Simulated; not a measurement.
Input and command of a calculation (plane waves; scalar-relativistic PAW potentials unless the input names others):

```yaml
crystal:
  lattice:
    - [3.8417188846, 0.0, 0.0]
    - [-1.9208594423, 3.3270261483, 0.0]
    - [0.0, 0.0, 6.33293273]
  atoms:
    - { symbol: Ga, position: [0.6666666667, 0.3333333333, 0.50005449] }
    - { symbol: Ga, position: [0.3333333333, 0.6666666667, 5.449e-05] }
    - { symbol: P, position: [0.7755393261, 0.4130336516, 0.87394551] }
    - { symbol: P, position: [0.4422059928, 0.7463669849, 0.37394551] }
basis:
  ecutwfc: 420
kpoints:
  mp_grid: { grid: [12, 12, 4] }
hamiltonian:
  xc: pbesol
scf:
  occupations: { method: gaussian, width: 0.05 }
  mixing: { algorithm: broyden, beta: 0.3, ndim: 16 }
output:
  forces: true
  eigenvalues: true
  stress: true
```

```bash
dft run input.yaml --threads 1 --pin off --max-ram 2560MiB --backend cpu --events-out ev --progress --plain --runs-dir out
```

Abridged log:
```
Basis set: ecut = 420 eV, 1581 PW (Γ), exchange–correlation on 54×54×90 points (8 copies of the dense FFT grid, shifted against one another)
Bands: 22, of which v1, the nominal top of the filled ones, is band 18 counted from 1 (17 counted from 0)
Symmetry: 1 space group operations
k-points: 292 of 576 (time reversal used)
SCF iter   1: F=—  HF=-8966.646589 eV  |F-HF|=—  |Δ(HF+E_count)|=         —  Δρ=4.50e-3  dr2=2.22e-2  ethr=1.77e-3  ⟨swp⟩=6.3  Hψ=31865  notcnv=0
SCF iter   2: F=—  HF=-8966.640644 eV  |F-HF|=—  |Δ(HF+E_count)|=   5.95e-3  Δρ=2.04e-3  dr2=3.87e-3  ethr=6.15e-5  ⟨swp⟩=2.1  Hψ=11276  notcnv=0  κ⁻¹=1.0e0(r=1)
SCF iter   3: F=—  HF=-8966.639765 eV  |F-HF|=—  |Δ(HF+E_count)|=   8.78e-4  Δρ=6.12e-4  dr2=2.15e-4  ethr=1.07e-5  ⟨swp⟩=2.1  Hψ=8995  notcnv=0  κ⁻¹=1.1e-2(r=2)
SCF iter   4: F=—  HF=-8966.639820 eV  |F-HF|=—  |Δ(HF+E_count)|=   5.49e-5  Δρ=2.61e-4  dr2=3.25e-5  ethr=5.97e-7  ⟨swp⟩=2.0  Hψ=7670  notcnv=0  κ⁻¹=2.5e-3(r=3)
SCF iter   5: F=—  HF=-8966.639837 eV  |F-HF|=—  |Δ(HF+E_count)|=   1.67e-5  Δρ=7.17e-5  dr2=2.46e-6  ethr=9.03e-8  ⟨swp⟩=2.2  Hψ=8803  notcnv=0  κ⁻¹=2.7e-4(r=4)
SCF iter   6: F=—  HF=-8966.639838 eV  |F-HF|=—  |Δ(HF+E_count)|=   1.03e-6  Δρ=3.22e-5  dr2=5.12e-7  ethr=6.84e-9  ⟨swp⟩=2.1  Hψ=8348  notcnv=0  κ⁻¹=4.7e-5(r=5)
SCF iter   7: F=-8966.639838 eV  HF=-8966.639838 eV  |F-HF|=4.18e-11  |Δ(HF+E_count)|=   2.00e-7  Δρ=7.33e-6  dr2=2.68e-8  ethr=2.78e-10  ⟨swp⟩=5.2  Hψ=32520  notcnv=0
SCF 1 converged in 7 iterations: F = -8966.639838 eV  dr2 = 2.68e-8
SCF converged after 7 iterations
Stability not checked: this state was not tested for a lower state beside it, because the mixer in use, unlike msr1, does not test its closes by its own steps (another_mixer; see scf.mixing.algorithm and scf.lower_state_search)
Free energy (F): -8966.639838 eV
Harris-Foulkes:  -8966.639838 eV  (|F-HF|=4.18e-11)
Internal energy: -8966.639838 eV  (E = F + TS)
E sigma→0 (E₀):  -8966.639838 eV
Fermi energy:    7.817564 eV
--- Forces (eV/Å), atoms counted from 1 ---
  atom   1  Ga     1.08059730     2.75538961     0.99613431
  atom   2  Ga     4.58323487     2.82117192     1.58304405
  atom   3  P     -4.68057700    -2.81627083    -1.55167455
  atom   4  P     -0.98325062    -2.76028539    -1.02750364
--- Stress (GPa, compression-positive) ---
        7.130616       3.251024       6.186926
        3.251024       6.052493       6.056675
        6.186925       6.056673       0.734020
  P = ⅓ Tr σ = 4.6390 GPa (46.390 kbar)
```

Apart from outputs and empty bands, the input differs from a reference run on usual settings in scf.mixing.algorithm: not typed → "broyden"; scf.mixing.beta: not typed → 0.3; scf.mixing.ndim: not typed → 16. The reference, at the same geometry (not necessarily relaxed), gave pressure 4.64 GPa, largest force 5.679 eV/Å, gap on the mesh 0.46 eV. This run converged in 7 SCF iterations (reference: 7) with an energy at zero smearing within 0.01 meV/atom of the reference's, pressure 4.64 GPa, largest force 5.679 eV/Å, gap on the mesh 0.46 eV.

Time: 48 s on 1 thread of Intel(R) Xeon(R) Processor @ 2.70GHz, on a shared host, peak memory 0.67 GiB.